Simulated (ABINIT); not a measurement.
Runs of ABINIT 10.8.3 (patched build) on YSi. Symmetry: Cmcm, No. 63, orthorhombic system. The conventional cell has a = 4.287 Å, b = 10.568 Å, c = 3.834 Å, α = 90.00°, β = 90.00°, γ = 90.00°. Around Y (site symmetry m2m) lie 7 Si at 2.96 to 3.13 Å. Si (site symmetry m2m) is surrounded by 2 Si at 2.49 Å. The cell is a database's computed one.

| task | level | potentials or basis | k mesh | gap on the mesh (eV) | largest force (eV/Å) |
| --- | --- | --- | --- | --- | --- |
| single point | LDA | JTH PAW LDA v2.0 | 6 × 6 × 6 | none | (a) |
| band structure | HCTH407 | JTH PAW PBE v2.0 | 7 × 7 × 7 | none | 0.33 |
| band structure | LDA-PZ | JTH PAW LDA v2.0 | 7 × 7 × 7 | none | 0.10 |
| band structure | AM05 | JTH PAW PBE v2.0 | 7 × 7 × 7 | none | 0.08 |
| band structure | WC | JTH PAW PBE v2.0 | 7 × 7 × 7 | none | 0.06 |
| band structure | LDA | JTH PAW LDA v2.0 | 7 × 7 × 7 | none | 0.10 |

Alike in all rows: no spin polarisation; cell as given; cutoff (eV) 408; smearing fermi-dirac 0.05 eV.

Question: Fill in the values left out.

Answer: (a) 0.12.

Caveats: the PAW data sets were made with another functional, which shifts forces and pressure a little (some runs).

A k mesh can miss the band edges, and the runs leave out spin-orbit coupling on Y.

A gap of «none» marks a metal or a gap under the smearing width.

Runs at the PBE level aren't shown here.

Wall times with 4 atoms in the input: LDA single point, 61 s; LDA band structure, 3.9 min; LDA-PZ band structure, 5.1 min; HCTH407 band structure, 6 min; AM05 band structure, 6.3 min; WC band structure, 6.4 min. They ran on one thread of Intel Xeon 6975P-C (Granite Rapids). Launch command: `abinit run.abi > log 2>&1`. The times give a sense of scale, and aren't a controlled comparison. The hosts were shared with other jobs.
